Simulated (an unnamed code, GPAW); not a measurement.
SrAlSiH: GLLB-SC, run from Python

These are simulated results from GPAW 26.7.0, not measurements. The cell began as a database structure and was relaxed with r2SCAN in plane waves (unnamed code). It may be hypothetical. All runs are without spin polarisation.

It is trigonal, P3m1 (No. 156); conventional cell a = 4.219 Å, c = 4.967 Å, 19.14 Å³ an atom. Sr is surrounded by 3 H at 2.50 Å and 6 Si at 3.30–3.67 Å; Al is surrounded by 1 H at 1.74 Å and 3 Si at 2.48 Å; Si is surrounded by 3 Al at 2.48 Å and 6 Sr at 3.30–3.67 Å; H is surrounded by 1 Al at 1.74 Å and 3 Sr at 2.50 Å.

GLLB-SC is a model potential. Its fundamental gap is the Kohn-Sham gap plus a derivative discontinuity, which the script evaluates at the band edges among the listed k points. Its total energy isn't variational and serves nothing here.

The script, run.py:

```python
import json
from ase import Atoms
from gpaw import GPAW, PW, FermiDirac

atoms = Atoms(['Sr', 'Al', 'Si', 'H'],
              cell=[[4.218688, -0.0, 0.0], [-2.109344, 3.653491, -0.0], [0.0, -0.0, 4.966827]],
              scaled_positions=[[-0.0, -0.0, 0.000414], [0.666667, 0.333333, 0.45946], [0.333333, 0.666667, 0.553107], [0.666667, 0.333333, 0.110019]],
              pbc=True)
calc = GPAW(mode=PW(400), xc='GLLBSC', kpts={'size': (6, 6, 4), 'gamma': True},
            occupations=FermiDirac(0.02), maxiter=100, legacy_gpaw=True, txt='gpaw.txt')
atoms.calc = calc
res = {'energy': atoms.get_potential_energy(force_consistent=True)}
res['electrons'] = calc.get_number_of_electrons()
res['k'] = calc.get_ibz_k_points().tolist()
res['levels'] = [calc.get_eigenvalues(kpt=i).tolist() for i in range(len(res['k']))]
points = [[0.0, 0.0, 0.0], [0.5, 0.0, 0.0], [0.333333, 0.333333, 0.0], [0.0, 0.0, 0.5], [0.5, 0.0, 0.5], [0.333333, 0.333333, 0.5], [-0.020833, 0.0, -0.5], [0.0, 0.5, 0.0]]
bands = calc.fixed_density(kpts=points, symmetry='off', nbands=round(res['electrons']) // 2 + 6, convergence={'bands': -2}, txt='bands.txt')
res['points'] = [bands.get_eigenvalues(kpt=i).tolist() for i in range(len(points))]
homo, lumo = bands.get_homo_lumo()
potential = calc.hamiltonian.xc.response.calculate_discontinuity_potential(homo, lumo)
res['discontinuity'] = bands.hamiltonian.xc.response.calculate_discontinuity(potential)
json.dump(res, open('results.json', 'w'))
print('free energy (eV):', round(res['energy'], 5))
```

Command: `python run.py`.

The log gpaw.txt, trimmed of paths, versions and times, then the last line on the terminal. An iter line gives the energy in eV and the logarithms of the changes of orbitals (plane waves alone) and density (c: converged):

```
___ ___ ___ _ _ _
 |   |   |_  | | | |

 | | | | | . | | | |

 |__ |  _|___|_____|  26.7.0
 |___|_|

Input parameters:
  kpts: {gamma: True,
         size: (6, 6, 4)}
  maxiter: 100
  mode: {ecut: 400.0,
         name: pw}
  occupations: {fixmagmom: False,
                name: fermi-dirac,
                width: 0.02}
  xc: GLLBSC

System changes: positions, numbers, cell, pbc, initial_charges, initial_magmoms

Initialize ...

species:
  Sr:
    name:    Strontium
    Z:       38.0
    valence: 10
    core:    28
    charge:  0.0  # [|e|]
    compensation charges:
      type: gauss
      rc: 0.40  # [Å]
      lmax: 2
    cutoffs:
      filter: 2.39  # [Å]
      core: 1.82  # [Å]
    projectors
    | kind |    occ | energy [eV] | rcut [Å] |

    |------|--------|-------------|----------|

    |   4s |  2.000 |     -40.757 |    1.291 |

    |   5s |  2.000 |      -5.012 |    1.291 |

    |   4p |  6.000 |     -22.709 |    1.291 |

    |    p |        |       4.502 |    1.291 |

    |    d |        |       0.000 |    1.254 |

    Using partial waves for Sr as LCAO basis

  Al:
    name:    Aluminium
    Z:       13.0
    valence: 3
    core:    10
    charge:  0.0  # [|e|]
    compensation charges:
      type: gauss
      rc: 0.34  # [Å]
      lmax: 2
    cutoffs:
      filter: 1.91  # [Å]
      core: 2.36  # [Å]
    projectors
    | kind |    occ | energy [eV] | rcut [Å] |

    |------|--------|-------------|----------|

    |   3s |  2.000 |      -7.950 |    1.085 |

    |   3p |  1.000 |      -3.225 |    1.085 |

    |    s |        |      19.261 |    1.085 |

    |    p |        |      23.986 |    1.085 |

    |    d |        |       0.000 |    1.085 |

    Using partial waves for Al as LCAO basis

  Si:
    name:    Silicon
    Z:       14.0
    valence: 4
    core:    10
    charge:  0.0  # [|e|]
    compensation charges:
      type: gauss
      rc: 0.33  # [Å]
      lmax: 2
    cutoffs:
      filter: 1.86  # [Å]
      core: 2.06  # [Å]
    projectors
    | kind |    occ | energy [eV] | rcut [Å] |

    |------|--------|-------------|----------|

    |   3s |  2.000 |     -12.033 |    1.058 |

    |   3p |  2.000 |      -5.571 |    1.058 |

    |    s |        |      15.179 |    1.058 |

    |    p |        |      21.640 |    1.058 |

    |    d |        |       0.000 |    1.058 |

    Using partial waves for Si as LCAO basis

  H:
    name:    Hydrogen
    Z:       1.0
    valence: 1
    core:    0
    charge:  0.0  # [|e|]
    compensation charges:
      type: gauss
      rc: 0.15  # [Å]
      lmax: 2
    cutoffs:
      filter: 0.85  # [Å]
      core: 0.53  # [Å]
    projectors
    | kind |    occ | energy [eV] | rcut [Å] |

    |------|--------|-------------|----------|

    |   1s |  1.000 |     -10.450 |    0.476 |

    |    s |        |      16.761 |    0.476 |

    |    p |        |       0.000 |    0.476 |

    Using partial waves for H as LCAO basis

Reference energy: -100916.857033  # eV

Spin-paired calculation

Convergence criteria:
 Maximum [total energy] change in last 3 cyles: 0.0005 eV / valence electron
 Maximum integral of absolute [dens]ity change: 0.0001 electrons / valence electron
 Maximum integral of absolute [eigenst]ate change: 4e-08 eV^2 / valence electron
 Maximum number of scf [iter]ations: 100
 (Square brackets indicate name in SCF output, whereas a 'c' in
 the SCF output indicates the quantity has converged.)

Symmetries present (total): 1

  ( 1  0  0)
  ( 0  1  0)
  ( 0  0  1)

144 k-points: 6 x 6 x 4 Monkhorst-Pack grid + [1/12,1/12,1/8]
76 k-points in the irreducible part of the Brillouin zone
       k-points in crystal coordinates                weights
   0:     0.00000000    0.00000000    0.00000000          1/144
   1:     0.00000000    0.00000000    0.25000000          2/144
   2:     0.00000000    0.00000000    0.50000000          1/144
   3:     0.00000000    0.16666667   -0.25000000          2/144
   4:     0.00000000    0.16666667    0.00000000          2/144
   5:     0.00000000    0.16666667    0.25000000          2/144
   6:     0.00000000    0.16666667    0.50000000          2/144
   7:     0.00000000    0.33333333   -0.25000000          2/144
   8:     0.00000000    0.33333333    0.00000000          2/144
   9:     0.00000000    0.33333333    0.25000000          2/144
          ...
  75:     0.50000000    0.50000000    0.50000000          1/144

Wave functions: Plane wave expansion
  Cutoff energy: 400.000 eV
  Number of coefficients (min, max): 1361, 1410
  Pulay-stress correction: 0.000000 eV/Ang^3 (de/decut=0.000000)
  Using FFTW library
  ScaLapack parameters: grid=1x1, blocksize=None
  Wavefunction extrapolation:
    Improved wavefunction reuse through dual PAW basis

Occupation numbers: Fermi-Dirac:
  width: 0.0200  # eV

Eigensolver
   Davidson(niter=2)

Densities:
  Coarse grid: 20*20*24 grid
  Fine grid: 40*40*48 grid
  Total Charge: 0.000000

Density mixing:
  Method: separate
  Backend: msr1
  Linear mixing parameter: 0.05
  old densities: 10
  Width of damping distribution: 1.1
  Damping of long wavelength oscillations: 20

Hamiltonian:
  XC and Coulomb potentials evaluated on a 40*40*48 grid
  Using the GLLBSC Exchange-Correlation functional
  External potential:
    NoExternalPotential

XC parameters: GLLBSC functional being used consists of
  -----------------------------------------------------------------------
  | Weight | Module     | Description                                   |

  -----------------------------------------------------------------------
  |  1.000 | SCREENING  | GGA_X_PBE_SOL with 2 nearest neighbor stencil |

  |  1.000 | RESPONSE   | eps=0.0500 eV                                 |

  |  1.000 | XC         | GGA_C_PBE_SOL with 2 nearest neighbor stencil |

  -----------------------------------------------------------------------

Total number of cores used: 1

Number of atoms: 4
Number of atomic orbitals: 14
Number of bands in calculation: 14
Number of valence electrons: 18
Bands to converge: occupied

... initialized

Initializing position-dependent things.

Density initialized from atomic densities
Creating initial wave functions:
  14 bands from LCAO basis set
Positions:
   0 Sr     0.000000    0.000000    0.002056    ( 0.0000,  0.0000,  0.0000)
   1 Al     2.109346    1.217829    2.282058    ( 0.0000,  0.0000,  0.0000)
   2 Si    -0.000002    2.435662    2.747187    ( 0.0000,  0.0000,  0.0000)
   3 H      2.109346    1.217829    0.546445    ( 0.0000,  0.0000,  0.0000)

Unit cell:
           periodic     x           y           z      points  spacing
  1. axis:    yes    4.218688   -0.000000    0.000000    20     0.1827
  2. axis:    yes   -2.109344    3.653491   -0.000000    20     0.1827
  3. axis:    yes    0.000000   -0.000000    4.966827    24     0.2070

  Lengths:   4.218688   4.218688   4.966827
  Angles:   90.000000  90.000000 120.000000

Effective grid spacing dv^(1/3) = 0.1998

iter:   1   -19.159378
iter:   2   -18.524324   -0.98  -0.94
iter:   3   -18.096378   -1.94  -0.92
iter:   4   -17.375804   -1.35  -1.09
iter:   5   -17.356312   -2.43  -1.27
iter:   6   -17.177557   -2.58  -1.50
iter:   7   -17.161974   -3.40  -1.75
iter:   8   -17.091609   -3.33  -1.64
iter:   9   -17.083974   -4.04  -1.73
iter:  10   -17.050924   -3.25  -1.87
iter:  11   -17.029234   -3.94  -2.37
iter:  12   -17.025220   -5.14  -3.26
iter:  13   -17.023257c  -6.10  -3.44
iter:  14   -17.024473c  -6.70  -3.88
iter:  15   -17.024002c  -7.14  -3.79
iter:  16   -17.023840c  -7.91c -4.49c

Converged after 16 iterations.

Energy contributions relative to reference atoms: (reference = -100916.857033)

Kinetic:        +31.560876
Potential:      -24.790668
External:        +0.000000
XC:             -23.414672
Entropy (-ST):   -0.000000
Local:           -0.379377
SIC:             +0.000000
--------------------------
Free energy:    -17.023840
Extrapolated:   -17.023840

GLLBSC response reference energy: 4.67134 eV (from HOMO)

Showing only first 2 kpts
 Kpt  Band  Eigenvalues  Occupancy
  0     7      4.33231    2.00000
  0     8      4.33233    2.00000
  0     9      6.76218    0.00000
  0    10      8.07529    0.00000

  1     7      4.47330    2.00000
  1     8      4.47332    2.00000
  1     9      7.18136    0.00000
  1    10      7.44246    0.00000

Fermi level: 5.35758

Gap: 1.076 eV
Transition (v -> c):
  (s=0, k=2, n=8, [0.00, 0.00, 0.50]) -> (s=0, k=73, n=9, [0.50, 0.50, 0.00])
Direct/indirect transitions are different
Direct gap: 1.515 eV
Transition at: (s=0, k=62, n=8, [0.50, 0.00, 0.00])

free energy (eV): -17.02384
```

The gap in the log is over the mesh alone; results.json adds the listed points. GLLB-SC gives a gap of 1.61 eV (1.056 eV Kohn-Sham over the listed points plus 0.557 eV discontinuity). On the same cell, plane-wave PBE (unnamed code, 12×12×6 k points and the special points) gives a gap of 0.67 eV and r2SCAN a gap of 0.89 eV; on shared hosts these took about 9.5 and 22 core-seconds on the 4-atom cell. Semilocal gaps usually lie below measured ones.
